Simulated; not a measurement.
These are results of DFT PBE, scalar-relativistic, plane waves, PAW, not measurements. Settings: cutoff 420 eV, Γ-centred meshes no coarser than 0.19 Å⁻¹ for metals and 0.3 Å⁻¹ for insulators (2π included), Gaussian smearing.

These are static lattice energies at zero pressure. Only the structures computed here compete, so a lower one can exist. For metals, differences of a few meV/atom aren't resolved. No run is spin-polarised.

6 distinct structures were compared, and only named types are asked about.

Question: Which is lower for TiSi2, the cubic Laves (C15) or the ThSi2 structure, and by how much?

Answer: The cubic Laves (C15) structure, by 20 meV/atom. It takes 13.8 Å³/atom against 15.7.

Run times: 10 of the runs behind this (PBE cell relaxation) needed 8.6 s to 4.2 min of wall time each (median 53 s), on 1 to 4 threads of various AMD EPYC, Arm Neoverse and Intel Xeon processors. Shared hosts; development build.
